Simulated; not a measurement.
**MgTl: frozen-core PAW against all-electron methods**

```
CELL_PARAMETERS angstrom
3.63500 0.00000 0.00000
0.00000 3.63500 0.00000
0.00000 0.00000 3.63500
ATOMIC_POSITIONS crystal
Mg 0.00000 0.00000 0.00000
Tl 0.50000 0.50000 0.50000
```

Atoms are numbered in the order listed.

The cell is COD entry 1523145, as deposited and not checked against the literature; nothing was relaxed. It is an old determination, and later ones may differ.

Spin–orbit coupling is left out, though it moves levels of the heavy atoms by tenths of an eV or more.

Methods: DFT, PBE, PAW with the program's default frozen-core files, scalar-relativistic; DFT, PBE, all-electron LAPW, scalar-relativistic.

For PAW: a Γ-centred 9×9×9 k mesh, Fermi–Dirac smearing of 0.05 eV, cutoff 420 eV, no spin polarisation. LAPW targets a basis error of 0.5 meV/atom. The runs share mesh, smearing and spin set-up. Plane-wave (PAW) pressures include the program's estimate of the Pulay term.

Stress and pressure are positive in compression.

Levels count from the Fermi level.

PAW results:

```tsv
quantity	PAW
pressure (GPa)	1.52
highest filled level at M (eV)	-0.335
lowest empty level at M (eV)	7.198
highest filled level at X (eV)	-4.942
lowest empty level at X (eV)	4.623
highest filled level at R (eV)	-0.311
lowest empty level at R (eV)	1.999
```

What does LAPW (all electrons) give for the same quantities?


| quantity | LAPW |
| --- | --- |
| pressure (GPa) | 1.51 |
| highest filled level at M (eV) | -0.336 |
| lowest empty level at M (eV) | 7.199 |
| highest filled level at X (eV) | -4.942 |
| lowest empty level at X (eV) | 4.625 |
| highest filled level at R (eV) | -0.310 |
| lowest empty level at R (eV) | 1.999 |

Run times: of two timed runs behind this (inputs of 2 atoms), the shorter took 13 s of wall time and the longer 17 s, on one thread (processor not recorded). The program was a development build.
